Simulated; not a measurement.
CaF2 (Fluorite) under changes of volume

One of the cells (13.579 Å³/atom); the others are scaled copies at fixed shape and fractional positions:

```xyz
3
Lattice="0.0000 2.7310 2.7310 2.7310 0.0000 2.7310 2.7310 2.7310 0.0000" Properties=species:S:1:pos:R:3 pbc="T T T"
Ca    0.0000    0.0000    0.0000
F     4.0965    4.0965    4.0965
F     1.3655    1.3655    1.3655
```

- Program: an electronic-structure code
- Functional: LDA
- Potentials or basis: all-electron LAPW, scalar-relativistic
- Cutoff: 239 eV (chosen from the basis error)
- Basis error allowed: 0.002 eV/atom
- k mesh: 8 × 8 × 8
- Occupations: fermi-dirac, width 0.05 eV
- Spin: no spin polarisation

```tsv
volume (Å³/atom)	energy over the lowest point (meV/atom)	pressure (GPa)	gap on the mesh (eV)
12.764	0.00	-1.3	7.28
13.036	3.91	-3.2	7.15
13.308	10.87	-4.9	7.03
13.579	?	?	?
13.851	32.60	-7.8	6.80
14.122	46.80	-9.0	6.69
14.394	62.87	-10.0	6.58
```

Question: What does the run at 13.579 Å³/atom give?

Answer: Energy over the lowest point 20.54 meV/atom; pressure -6.4 GPa; gap on the mesh 6.91 eV.

Worked out: A Birch-Murnaghan fit of order 3 (a polynomial in V^(-2/3)) to the other rows has its minimum at 12.60 Å³/atom, just outside them, with B0 = V·E''(V) = 102 GPa and B' = 4.7. It gives 20.52 meV/atom at 13.579 Å³/atom, against the run's 20.54, and -dE/dV = -6.4 GPa, against -6.4. A straight line through the other rows of the gap, of slope -5.8 eV per unit of ln V, gives 6.92 eV, against the run's 6.91.

Energies are extrapolated to zero smearing.

A mesh can miss the band edges.

Cost: 7 timed runs behind this (LDA single point; inputs of 3 atoms) took 2.8 to 5.6 s of wall time each (median 3.3 s), on 2 threads of AMD EPYC 7R43 (Zen 3). Launch command: `dft run input.yaml --threads 2 --pin off --max-ram 6144MiB --backend cpu --events-out ev --progress --plain --runs-dir out`. The hosts were shared, so the times are rough. The program was a development build.
